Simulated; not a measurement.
# NbRu: straining the crystal, uniaxial strain along c

The task here is to estimate one member of a computed series from the others.

Method: DFT PBEsol, scalar-relativistic, plane waves, PAW.

2 further runs of the same task are left out: 2 set aside as unsound or not needed.

### The structure to begin with

It takes space group P4/mmm (No. 123, tetragonal). The conventional cell has a = 3.025 Å, b = 3.025 Å, c = 3.382 Å, α = 90.00°, β = 90.00°, γ = 90.00°. Nb (site symmetry 4/mmm) has 8 Ru at 2.73 Å and 4 Nb at 3.03 Å in its first shell of neighbours. Ru (site symmetry 4/mmm) is surrounded by 8 Nb at 2.73 Å and 4 Ru at 3.03 Å.

Structure file:

```
Nb Ru
1.0
     3.02548    0.00000    0.00000
     0.00000    3.02548    0.00000
     0.00000    0.00000    3.38216
Nb Ru
1 1
Direct
  0.00000 0.00000 0.00000
  0.50000 0.50000 0.50000
```

It is the result of an earlier relaxation at this level (volume 15.48 Å³/atom; gap on the mesh: none (metal)).

The unstrained cell comes from an earlier run at this level (2 atoms, E(σ→0) -10312.3011 eV, gap none (metal)).

The first run:

Input file input.yaml:

```yaml
crystal:
  lattice:
    - [3.0330459578, 0.0, 0.0]
    - [0.0, 3.0330459578, 0.0]
    - [0.0, 0.0, 3.3483403747]
  atoms:
    - { symbol: Nb, position: [0.0, 0.0, 0.0] }
    - { symbol: Ru, position: [0.5, 0.5, 0.5] }
basis:
  ecutwfc: 420
kpoints:
  mp_grid: { grid: [18, 18, 16] }
hamiltonian:
  xc: pbesol
scf:
  occupations: { method: gaussian, width: 0.1 }
output:
  forces: true
  stress: true
  eigenvalues: true
relax:
  adjacent_minimum: "off"
  f_tol: 0.008
  max_steps: 40
  cell: { stress_tol: 0.015, fix: [c, angles] }
```

The run is started by

```sh
> dft run input.yaml --threads 1 --pin off --max-ram 2560MiB --backend cpu --events-out ev --progress --plain --runs-dir out
```

Steps of the session up to this table: Strain -1.0 %; At +1.0 %; Strain -2.0 %; The cell strained by +2.0 %; The cell strained by -3.0 %; Strain +3.0 %.

One table of the session follows, with a row left open; its other results are not shown here.

Lengths are those of the vectors of the cell that was run; stresses in GPa:

| strain (%) | ΔE (meV/atom) | a (Å) | b (Å) | c (Å) |
| --- | --- | --- | --- | --- |
| -3.0 | 6.8 | 3.061 | 3.061 | 3.281 |
| -2.0 | 2.6 | 3.049 | 3.049 | 3.315 |
| -1.0 | 0.4 | 3.037 | 3.037 | 3.348 |
| +0.0 | 0.0 | 3.025 | 3.025 | 3.382 |
| +1.0 | ? | ? | ? | ? |
| +2.0 | 4.1 | 3.002 | 3.002 | 3.450 |
| +3.0 | 7.9 | 2.990 | 2.990 | 3.484 |

Estimate the missing values for strain (%) = +1.0.

Worked estimate for «ΔE (meV/atom)». A straight line through the neighbours (0.0, 0.0) and (2.0, 4.1) gives 0.0 + (4.1 − 0.0) × (1.0 − 0.0) / (2.0 − 0.0) = 2.0; a parabola fitted to 4 rows on both sides gives 1.3.

As computed: ΔE (meV/atom): 1.3; a (Å): 3.014; b (Å): 3.014; c (Å): 3.416. In «ΔE (meV/atom)» the line misses by +0.7 and the parabola by 0.0.

ΔE is over the unstrained cell. Stress in GPa, positive in compression, on the Cartesian axes of the input. 

Wall time of the runs with 2 atoms in the input: PBEsol single point, 16 s; PBEsol cell relaxation (7 runs), 37 to 88 s each. They ran on one thread of Arm Neoverse V1 or Arm Neoverse V2. The times give a sense of scale, and aren't a controlled comparison. The hosts were shared with other jobs. The program was a development build.
